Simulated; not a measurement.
# Sr$_{2}$NCl and Ca$_{2}$NCl: one element swapped

```
CELL_PARAMETERS angstrom
1.95794 3.39125 0.00000
-1.95794 3.39125 0.00000
0.00000 -2.26083 7.01477
ATOMIC_POSITIONS crystal
N 0.50000 0.50000 0.50000
Cl 0.00000 0.00000 0.00000
Sr 0.23080 0.23080 0.69240
Sr 0.76920 0.76920 0.30760
```

All energies were calculated with an electronic-structure code (r2SCAN; 500 eV; 8×8×8 Γ-centred mesh; fermi-dirac occupations of width 0.100 eV). Spin: none. Single points at fixed atoms.

Now every Sr is replaced by Ca on the same fractional sites, and the cell goes from 23.29 to 19.71 Å³ an atom (a = 3.704 Å, b = 3.704 Å, c = 6.971 Å, α = 105.41°, β = 105.41°, γ = 60.00°; 8×8×8 Γ-centred mesh, fermi-dirac occupations of width 0.032 eV).

**Question.** How do gap, charges, pressure and binding respond?

**Answer.** The runs give:

```json
{"quantity": "gap on the mesh (eV)", "Sr$_{2}$NCl": "2.16", "Ca$_{2}$NCl": "2.47"}
{"quantity": "pressure (GPa)", "Sr$_{2}$NCl": "-0.8", "Ca$_{2}$NCl": "-3.3"}
{"quantity": "formation energy (eV/atom)", "Sr$_{2}$NCl": "-1.682", "Ca$_{2}$NCl": "-1.811"}
```

Mean Bader charges in e: Sr +1.45 becomes Ca +1.46; N -2.02 → -2.05, Cl -0.87 → -0.88. Ca is about as electronegative as Sr (Pauling 1.00 against 0.95), and the charges barely move. The gap on the mesh goes from 2.16 to 2.47 eV. At these unrelaxed cells the formation energy of Ca$_{2}$NCl is the lower, by 0.13 eV an atom.

Origins: Sr2NCl, a database entry at a slightly scaled volume; Ca2NCl, a known structure type with other elements put in, at an estimated volume. An invented cell need not be a known compound.

Caveats: atoms and cells are not relaxed; pressure is positive in compression; a dash marks a value that doesn't apply or isn't given.

Run times: of two timed runs behind this (inputs of 4 atoms), the shorter took 39 s of wall time and the longer 41 s, on one thread of Arm Neoverse V2 (where recorded). Launch command of the longer: `dft run input.yaml --threads 1 --pin off --max-ram 2560MiB --backend cpu --events-out ev --progress --plain --runs-dir out`. Some hosts were shared, and the program was a development build.
